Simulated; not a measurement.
The system is LuSi2Rh2.

```
Lu Rh Si
1.0
    -2.00250    2.00250    4.91500
     2.00250   -2.00250    4.91500
     2.00250    2.00250   -4.91500
Lu Rh Si
1 2 2
Direct
  0.00000 0.00000 0.00000
  0.25000 0.75000 0.50000
  0.75000 0.25000 0.50000
  0.63800 0.63800 0.00000
  0.36200 0.36200 0.00000
```

| Item | Value |
| --- | --- |
| Program | unnamed code |
| Task | relaxation of cell and atoms |
| Functional | RPBE |
| Dispersion | D4 |
| Potentials or basis | built-in PAW |
| Cutoff | 420 eV (not typed: the program's choice for these potentials) |
| k mesh | 9 × 9 × 9 |
| Occupations | fermi-dirac, width 0.05 eV |
| Spin | no spin polarisation |

At the start: volume 15.77 Å³/atom.

Where does the relaxation end?

It ends after 6 steps and the volume is 15.47 Å³/atom (-1.9 %); space group I4/mmm (No. 139, to 0.05 Å).

Step by step:
| step | energy change (eV) | largest force (eV/Å) | volume (Å³) |
| --- | --- | --- | --- |
| 1 | 0.0000 | 3.5702 | 78.84 |
| 2 | -0.6769 | 0.0958 | 75.03 |
| 3 | -0.6954 | 0.1605 | 79.15 |
| 4 | -0.7203 | 0.0114 | 77.49 |
| 5 | -0.7206 | 0.0040 | 77.37 |
| 6 | -0.7197 | 0.0037 | 77.37 |

Final structure:
```xyz
5
Lattice="-1.9877 1.9877 4.8958 1.9877 -1.9877 4.8958 1.9877 1.9877 -4.8958" Properties=species:S:1:pos:R:3 pbc="T T T"
Lu    0.0000    0.0000    0.0000
Rh    1.9877    0.0000    2.4479
Rh    0.0000    1.9877    2.4479
Si    0.0000    0.0000    6.0600
Si    0.0000    0.0000    3.7315
```

Caveat: the plane-wave basis is chosen anew once the cell has moved, so the energies of steps on either side of that aren't comparable; the PAW data sets come from PBE, with cores solved anew for the run's functional, which leaves a small shift of forces and pressure.

Time and hardware: the RPBE+D4 cell relaxation behind this (5 atoms in its input) needed 21 s of wall time on 2 threads of Intel Xeon 6975P-C (Granite Rapids), with a peak memory of 0.54 GiB. Launch command: `dft run input.yaml --threads 2 --pin off --max-ram 5632MiB --backend cpu --events-out ev --progress --plain --runs-dir out`. The host was shared, and the program was a development build.
